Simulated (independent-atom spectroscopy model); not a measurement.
# Simulated characterisation of SmNi₂

Density 9.45 g/cm³ (from a cell in the Crystallography Open Database); formula mass 268 g/mol; mass fractions Sm 56.2 %, Ni 43.8 %.

**X-ray optical constants.** Computed refractive index n = 1 − δ + iβ (Henke tables, independent atoms, no near-edge structure). The attenuation length counts photoabsorption alone, and no critical angle is given where β exceeds 0.3 δ.

| hν (eV) | δ | β | attenuation length (μm) | critical angle (°) |
| --- | --- | --- | --- | --- |
| 51 | 9.078e-02 | 8.564e-02 | 0.0226 | – |
| 91.84 | 4.123e-02 | 4.581e-02 | 0.0234 | – |
| 174 | 2.569e-02 | 1.961e-02 | 0.0289 | – |
| 392.4 | 6.162e-03 | 2.370e-03 | 0.106 | – |
| 524.9 | 3.558e-03 | 1.067e-03 | 0.176 | – |
| 736 | 1.655e-03 | 4.059e-04 | 0.330 | 3.30 |
| 1253.6 | 7.513e-04 | 5.059e-04 | 0.156 | – |
| 2293.2 | 3.110e-04 | 7.983e-05 | 0.539 | 1.43 |
| 6930.3 | 3.170e-05 | 3.721e-06 | 3.83 | 0.456 |
| 11100 | 1.393e-05 | 1.539e-06 | 5.78 | 0.302 |
| 22162.9 | 3.533e-06 | 1.163e-07 | 38.3 | 0.152 |

The total electron density is 2.51 per Å³.

**Electron mean free paths.** Computed with TPP-2M (inelastic) and free-atom Dirac partial waves (elastic, transport); the effective attenuation length for overlayers is L = λ(1 − 0.738 ω) with albedo ω = λ/(λ + λ_tr). The TPP-2M gap parameter is set to 0, which shortens the paths if the solid is an insulator. Both formulas are extrapolated above 2 keV.

TPP-2M valence count per formula unit: 29; free-electron plasmon energy 29.1 eV.

```
energy (eV)  inelastic λ (nm)  elastic (nm)  transport (nm)  albedo  attenuation length (nm)
        200             0.549         0.321           0.974   0.360                    0.403
        300             0.682         0.387            1.19   0.365                    0.498
        500             0.941         0.497            1.76   0.349                    0.699
        700              1.19         0.589            2.44   0.328                    0.901
       1190              1.75         0.778            4.47   0.282                     1.39
       1200              1.76         0.782            4.51   0.281                     1.40
       1480              2.07         0.875            5.82   0.262                     1.67
       8000              8.09          2.40            62.8   0.114                     7.41
```

**Electron-excited X-ray lines.** Simulated for a thin foil from relativistic binary-encounter-Bethe cross sections with tabulated yields, Coster-Kronig feeding and branching; no absorption or detector response. Only a fixed set of main lines is modelled (Kα, Kβ; from Sc Lℓ, Lη, Lα, Lβ1-4,6,15, Lγ1-3; from Gd Mα and Mβ, which are rough), and Siegbahn partners within 80 eV are merged at their weighted mean. Lines under 0.5 % are left out.

Conditions: 200 keV beam, spectrum up to 20 keV.

```
energy (keV)  assignment  relative intensity
       0.743       Ni Lℓ                 6.9
       0.760       Ni Lη                 1.8
       0.851    Ni Lα1,2                93.4
       0.868      Ni Lβ1                25.7
       0.940    Ni Lβ3,4                 5.0
       4.993       Sm Lℓ                 2.0
       5.589       Sm Lη                0.56
       5.633    Sm Lα1,2                48.8
       6.196      Sm Lβ4                 3.2
       6.206      Sm Lβ1                21.6
       6.317      Sm Lβ3                 4.7
       6.587   Sm Lβ2,15                 8.1
       7.183      Sm Lγ1                 3.7
       7.472    Ni Kα1,2               100.0
       7.482    Sm Lγ2,3                 1.9
       8.265    Ni Kβ1,3                13.6
```

**Photoelectron survey.** Simulated survey. Each area is atoms × Dirac-Hartree-Slater cross section × dipole angular factor (unpolarised light) × TPP-2M mean free path, with flat transmission and tabulated elemental binding energies, so there are no chemical shifts. The TPP-2M gap parameter is set to 0, which shortens the paths if the solid is an insulator. Listed are full shells bound by more than 14 eV, with kinetic energy above 150 eV and area above 1 % of the strongest (a doublet is listed only if both partners pass the cuts on binding and kinetic energy, and then whole if its stronger partner passes 1 %); Auger lines and the 2s levels of N, O and F are left out, and shallow levels are bands in real solids.

Conditions: photon energy 1486.7 eV, 54.7° between source and analyser.

| binding energy (eV) | assignment | relative intensity |
| --- | --- | --- |
| 21.3 | Sm 5p | 4.6 |
| 37.4 | Sm 5s | 1.6 |
| 66.2 | Ni 3p3/2 | 17.4 |
| 68.0 | Ni 3p1/2 | 9.0 |
| 110.8 | Ni 3s | 10.5 |
| 129.0 | Sm 4d | 53.0 |
| 247.4 | Sm 4p3/2 | 19.5 |
| 265.6 | Sm 4p1/2 | 9.0 |
| 347.2 | Sm 4s | 7.3 |
| 852.7 | Ni 2p3/2 | 94.2 |
| 870.0 | Ni 2p1/2 | 47.8 |
| 1008.6 | Ni 2s | 28.7 |
| 1083.4 | Sm 3d5/2 | 100.0 |
| 1110.9 | Sm 3d3/2 | 66.2 |
